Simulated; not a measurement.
Set up this calculation, as the native input.

| Quantity | Value |
| --- | --- |
| Task | band structure |
| Functional | PBEsol |
| Potentials or basis | built-in PAW |
| Cutoff | 420 eV (not typed: the program's choice for these potentials) |
| k mesh | 7 × 7 × 7 |
| Occupations | fermi-dirac, width 0.05 eV |
| Spin | non-collinear spin, ferromagnetic start, spin-orbit coupling |
| Starting moments | [[0.0, 0.0, 7.0], [0.0, 0.0, 0.0], [0.0, 0.0, 0.0], [0.0, 0.0, 0.0], [0.0, 0.0, 1.0]] μB |
| Path | [["G", "X", "Y", "S", "G", "Z", "S1", "N", "P", "Y1", "Z"], ["X", "P"]] |
| Points for each segment of the path | 14 |

The system is EuNiGe3.

```
CELL_PARAMETERS angstrom
-2.16576 2.16576 4.90648
2.16576 -2.16576 4.90648
2.16576 2.16576 -4.90648
ATOMIC_POSITIONS crystal
Eu 0.00163 0.00163 0.00000
Ge 0.58318 0.58318 0.00000
Ge 0.74737 0.24737 0.50000
Ge 0.24737 0.74737 0.50000
Ni 0.34594 0.34594 0.00000
```

The cell is a database's computed one.

One way to write it, as run:

input.yaml

```yaml
crystal:
  lattice:
    - [-2.16576158, 2.16576158, 4.90647987]
    - [2.16576158, -2.16576158, 4.90647987]
    - [2.16576158, 2.16576158, -4.90647987]
  atoms:
    - { symbol: Eu, position: [0.00163299, 0.00163299, 0.0], spin: 7.0, spin_axis: [0.0, 0.0, 7.0] }
    - { symbol: Ge, position: [0.58318451, 0.58318451, 0.0] }
    - { symbol: Ge, position: [0.74737291, 0.24737291, 0.5] }
    - { symbol: Ge, position: [0.24737291, 0.74737291, 0.5] }
    - { symbol: Ni, position: [0.34593768, 0.34593768, 0.0], spin: 1.0, spin_axis: [0.0, 0.0, 1.0] }
hamiltonian:
  xc: pbesol
  pseudopotentials: { kind: paw_fr }
magnetization:
  noncollinear: true
  spin_orbit: true
kpoints:
  mp_grid: { grid: [7, 7, 7] }
  band_path:
    path:
      - [[0.0, 0.0, 0.0], [0.0, 0.0, 0.5], [-0.0974207014, 0.0974207014, 0.5], [-0.2987103507, 0.2987103507, 0.2987103507], [0.0, 0.0, 0.0], [0.5, 0.5, -0.5], [0.2987103507, 0.7012896493, -0.2987103507], [0.0, 0.5, 0.0], [0.25, 0.25, 0.25], [0.5, 0.5, -0.0974207014], [0.5, 0.5, -0.5]]
      - [[0.0, 0.0, 0.5], [0.25, 0.25, 0.25]]
    npoints: 14
scf:
  occupations: { method: fermi_dirac, width: 0.05 }
  n_extra_bands: 12
output:
  forces: true
  stress: true
  eigenvalues: true
  fatbands: true
```

Potentials or basis: built-in PAW.

Command:

```bash
$ dft run input.yaml --threads 2 --pin off --max-ram 5632MiB --backend cpu --events-out ev --progress --plain --runs-dir out
```

Results of the run:

```
Pressure               : -2.8 GPa
Largest force          : 0.177 eV/Å
Band gap on the k mesh : none (metal or under the smearing width)
Net moment             : 6.66 μB per cell
Absolute moment        : 6.89 μB per cell
```

Caveat: without U or exact exchange the f levels are misplaced, which can close gaps and shift moments and volumes; the PAW data sets come from PBE, with cores solved anew for the run's functional, which leaves a small shift of forces and pressure; the thresholds are loose for stress.

It took 100 s on 2 threads of AMD EPYC 9R45 96-Core Processor (Zen 5) (shared host), peak memory 1.6 GiB.
